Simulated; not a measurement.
# Stress against strain in MgF₂

```yaml
crystal:
  lattice:
    - [4.62130, 0.00000, 0.00000]
    - [0.00000, 4.62130, 0.00000]
    - [0.00000, 0.00000, 3.01590]
  atoms:
    - { symbol: Mg, position: [0.00000, 0.00000, 0.00000] }
    - { symbol: Mg, position: [0.50000, 0.50000, 0.50000] }
    - { symbol: F, position: [0.30280, 0.30280, 0.00000] }
    - { symbol: F, position: [0.19720, 0.80280, 0.50000] }
    - { symbol: F, position: [0.69720, 0.69720, 0.00000] }
    - { symbol: F, position: [0.80280, 0.19720, 0.50000] }
```

Atoms are numbered in the order listed.

The geometry is COD entry 9007534, unchecked; take it as a test cell.

Computed with DFT, PBE, all-electron LAPW, scalar-relativistic.

Numerical set-up: a Γ-centred 5×5×7 k mesh, Fermi–Dirac smearing of 0.02 eV, basis error target 1 meV/atom, no spin polarisation.

The strain is applied along the Cartesian axes of the cell as listed (γ is the engineering shear, twice εxy = εyz = εzx). Fractional coordinates are held (clamped ions).

σ is the change of stress from the unstrained cell, whose pressure is 6.25 GPa (positive in compression); in σ tension is positive, so slopes are stress–strain coefficients at that pressure.

Only quantities that a quadratic follows smoothly over the whole series are listed; rougher ones are left out.

```csv
γ,σxy (GPa),σyz (GPa)
-0.0300,-3.24,-2.21
-0.0100,-1.05,-0.71
0.0000,0.00,0.00
0.0100,1.03,0.69
0.0200,2.04,1.36
0.0300,3.02,2.01
```

Problem. Fit the series and read off the stiffness at zero strain.

Solution. Least-squares fits y = p0 + p1 x + p2 x² to the rows give σxy (GPa): p1 = 104, p2 = -120; σyz (GPa): p1 = 70.3, p2 = -110.

Problem. One run, at γ = -0.0200, is withheld. Predict its row.

Solution. The fits give -2.13, -1.45; the run gave -2.13, -1.45.

Timing: 7 timed runs behind this (inputs of 6 atoms) needed 15 to 33 s of wall time each (median 16 s), on 2 threads of Arm Neoverse V1 or Intel Xeon 6975P-C (Granite Rapids). Launch command: `dft run input.yaml --threads 2 --pin off --max-ram 6144MiB --backend cpu --events-out ev --progress --plain --runs-dir out`. The hosts were shared, so the times are rough. The program was a development build.
